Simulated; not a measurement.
# CsPbBr3: what changed settings do

All trials start from this input:

```yaml
crystal:
  lattice:
    - [5.94863082, 0.0, 0.0]
    - [0.0, 5.94863082, 0.0]
    - [0.0, 0.0, 5.94863082]
  atoms:
    - { symbol: Cs, position: [0.0, 0.0, 0.0] }
    - { symbol: Pb, position: [0.5, 0.5, 0.5] }
    - { symbol: Br, position: [0.5, 0.5, 0.0] }
    - { symbol: Br, position: [0.5, 0.0, 0.5] }
    - { symbol: Br, position: [0.0, 0.5, 0.5] }
basis:
  ecutwfc: 420
kpoints:
  mp_grid: { grid: [4, 4, 4] }
hamiltonian:
  xc: pbe
scf:
  occupations: { method: gaussian, width: 0.1 }
output:
  forces: true
  stress: true
  eigenvalues: true
```

Command:

```bash
dft run input.yaml --threads 1 --pin off --max-ram 1331MiB --backend cpu --events-out ev --progress --plain --runs-dir out
```

The run converges in 6 SCF iterations on 10 irreducible k-points: pressure 0.62 GPa, gap on the sampled k-points 1.68 eV.

Settings here are deliberately varied, not converged. Each trial's input is given as a difference from the reference's; energies are extrapolated to zero smearing where there is one, and pressure is positive in compression. Charged cells sit in a uniform background, and their pressures hang on that convention.

Problem. Trial 1:

```diff
 crystal:
+  symmetry: { time_reversal: false }
+total_charge: 0.5
 basis:
-  ecutwfc: 420
+  ecutwfc: "18 Ry"
 kpoints:
-  mp_grid: { grid: [4, 4, 4] }
+  mp_grid: { grid: [2, 2, 2] }
+dielectric:
+  field_mesh: kpoints
```

What happens?

Solution. The program refuses the input.

Next try, with these keys changed back:

```diff
-total_charge: 0.5
```

The message stays the same; the change is kept.

Next try, with these keys changed back:

```diff
 basis:
-  ecutwfc: "18 Ry"
+  ecutwfc: 420
```

The message stays the same; the change is kept.

Next try, with these keys changed back:

```diff
-dielectric:
-  field_mesh: kpoints
```

The program refuses the input:

```text
Error: inconsistent input (crystal.symmetry.time_reversal, crystal.symmetry.detect): time_reversal: false is refused where crystal.symmetry.detect is not typed false — with detection left on, false cannot take time reversal from the run: detection, or the section that takes its place, decides whether it is kept …
```

Next try, with these keys changed back:

```diff
 crystal:
-  symmetry: { time_reversal: false }
```

The run converges in 6 SCF iterations on 4 irreducible k-points: energy 119 meV per atom above the reference, pressure 1.71 GPa, gap on the sampled k-points 1.61 eV.

Problem. Trial 2 (atoms moved):

```diff
 crystal:
   atoms:
-    - { symbol: Cs, position: [0.0, 0.0, 0.0] }
-    - { symbol: Pb, position: [0.5, 0.5, 0.5] }
-    - { symbol: Br, position: [0.5, 0.5, 0.0] }
-    - { symbol: Br, position: [0.5, 0.0, 0.5] }
-    - { symbol: Br, position: [0.0, 0.5, 0.5] }
+    - { symbol: Cs, position: [-0.0234071157, -0.0149328765, 0.026415603] }
+    - { symbol: Pb, position: [0.4786442118, 0.4920976866, 0.510625797] }
+    - { symbol: Br, position: [0.5079729702, 0.5102475977, -0.0173208099] }
+    - { symbol: Br, position: [0.5325300029, -0.0052122755, 0.4950811708] }
+    - { symbol: Br, position: [-0.0174961408, 0.4710318828, 0.5013445655] }
 basis:
-  ecutwfc: 420
+  ecutwfc: 270
 hamiltonian:
+  dispersion: d4
```

What does the program give?

Solution. The run converges in 6 SCF iterations on 36 irreducible k-points: pressure -0.02 GPa, largest force 0.375 eV/Å, gap on the sampled k-points 1.94 eV. It warns that the cutoff lies under the recommended one, 420 eV for these potentials.

Problem. Trial 3:

```diff
 crystal:
   atoms:
-    - { symbol: Pb, position: [0.5, 0.5, 0.5] }
+    - { symbol: Pb, position: [0.5, 0.5, 0.5], spin: -3.0 }
 kpoints:
-  mp_grid: { grid: [4, 4, 4] }
+  mp_grid: { grid: [2, 2, 2] }
 hamiltonian:
-  xc: pbe
+  xc: pbesol
+  dispersion: none
 scf:
-  occupations: { method: gaussian, width: 0.1 }
+  occupations: { method: cold, width: room }
+  lower_state_search: "off"
+  mixing: { beta: 0.17, ndim: 20, preconditioner: kerker_dos }
+  max_iter: 57
 output:
+  populations: true
+magnetization:
+  spin_polarized: true
```

What happens?

Solution. The program refuses the input:

```text
Error: YAML parse error: error: line 20 column 39: expected `<number> [<unit>]`, got `room`
```

Next try, with these keys changed back:

```diff
 scf:
-  occupations: { method: cold, width: room }
+  occupations: { method: gaussian, width: 0.1 }
```

The run converges in 15 SCF iterations on 4 irreducible k-points: pressure 0.44 GPa, gap on the sampled k-points 1.50 eV, cell moment 0.00 μB. It warns that the starting moments were lost.

Problem. Trial 4:

```diff
 kpoints:
-  mp_grid: { grid: [4, 4, 4] }
+  mp_grid: { grid: [1, 1, 1], shift: [0.25, 0.25, 0.25] }
 hamiltonian:
+  pseudopotentials: { kind: uspp }
 scf:
+  convergence: { dr2_threshold: "1e-7 eV" }
+  max_iter: 60
```

What happens?

Solution. The program refuses the input:

```text
Error: YAML parse error: error: line 18 column 29: unknown variant `uspp`, expected one of nc, nc_fr, paw, paw_fr, all_electron
```

Next try, with these keys changed back:

```diff
 hamiltonian:
-  pseudopotentials: { kind: uspp }
```

The run converges in 6 SCF iterations on 1 irreducible k-point: energy 109 meV per atom below the reference, pressure -0.33 GPa, gap on the sampled k-points 5.49 eV. It warns that the SCF threshold is loose for the stress.

Problem. Trial 5 (strained):

```diff
 crystal:
   lattice:
-    - [5.94863082, 0.0, 0.0]
-    - [0.0, 5.94863082, 0.0]
-    - [0.0, 0.0, 5.94863082]
+    - [6.301359485, 0.1830289918, -0.2418736723]
+    - [0.1830289918, 5.9449113215, -0.0986550565]
+    - [-0.2418736723, -0.0986550565, 6.3407433634]
 basis:
-  ecutwfc: 420
+  ecutwfc: 340
 scf:
+  max_iter: 30
+  convergence: { dr2_threshold: "1e-9 eV" }
```

What happens?

Solution. The run converges in 8 SCF iterations on 36 irreducible k-points: energy 33.3 meV per atom above the reference, pressure -1.21 GPa, gap on the sampled k-points 1.82 eV. It warns that the cutoff lies under the recommended one, 420 eV for these potentials; that the SCF threshold is loose for the stress.

Problem. Trial 6:

```diff
 basis:
+  ecutrho_ratio: 12
 hamiltonian:
-  xc: pbe
+  xc: lda
 scf:
-  occupations: { method: gaussian, width: 0.1 }
+  occupations: { method: tetrahedron }
```

How does this run end?

Solution. The run converges in 7 SCF iterations on 10 irreducible k-points: pressure -1.78 GPa, gap on the sampled k-points 1.53 eV. It warns that the printed bands weren't solved further after the SCF; that forces and stress under tetrahedra may miss the energy's slope.